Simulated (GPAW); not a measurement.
# PbO (Litharge): single point with PBE

PbO (Litharge):

```
Pb O
1.0
     3.99000    0.00000    0.00000
     0.00000    3.99000    0.00000
     0.00000    0.00000    5.01000
Pb O
2 2
Direct
  0.50000 0.00000 0.76000
  0.00000 0.50000 0.24000
  0.50000 0.50000 0.00000
  0.00000 0.00000 0.00000
```

```yaml
Program: GPAW 26.7.0
Task: single point
Functional: PBE
Potentials_or_basis: GPAW PAW data sets (gpaw-data 1.2.1)
Cutoff: 650 eV
Basis: pw
k_mesh: 6 × 6 × 5
Occupations: fermi-dirac, width 0.05 eV
Spin: no spin polarisation
```

```
Pressure               : 1.2 GPa
Largest force          : 0.080 eV/Å
Band gap on the k mesh : 1.13 eV, indirect (least direct gap 2.14 eV)
```

Forces in eV/Å, atoms in the order of the input:
```
Pb   0.000  0.000  0.080
Pb   0.000  0.000 -0.080
O    0.000  0.000  0.000
O    0.000  0.000  0.000
```

Stress tensor (GPa, compression positive):
```
1.47 0.00 0.00
0.00 1.47 0.00
0.00 0.00 0.69
```

Levels at points of the mesh, in eV from the valence-band top:
```tsv
k point	band 18	band 19	band 20	band 21	band 22	band 23
(0.00, 0.00, 0.00)	-1.62	-1.62	0.00	2.39	5.51	5.51
(0.50, 0.00, 0.00)	-2.96	-1.67	-1.67	3.38	3.38	6.57
(0.50, 0.50, 0.00)	-1.67	-1.01	-1.01	1.13	1.13	5.25
```

It took 56 s on 1 thread of Arm Neoverse V1, with other jobs on the host, peak memory 0.22 GiB.

Caveat: the cutoff is short for stress and forces, so pressures can be off by a GPa or more; spin-orbit coupling is left out, which as a rule narrows the gap of such compounds by several tenths of an eV; an odd mesh through Γ misses points on the zone boundary, where band edges often lie. Expect the measured gap to be larger: semilocal functionals such as PBE lack the derivative discontinuity.
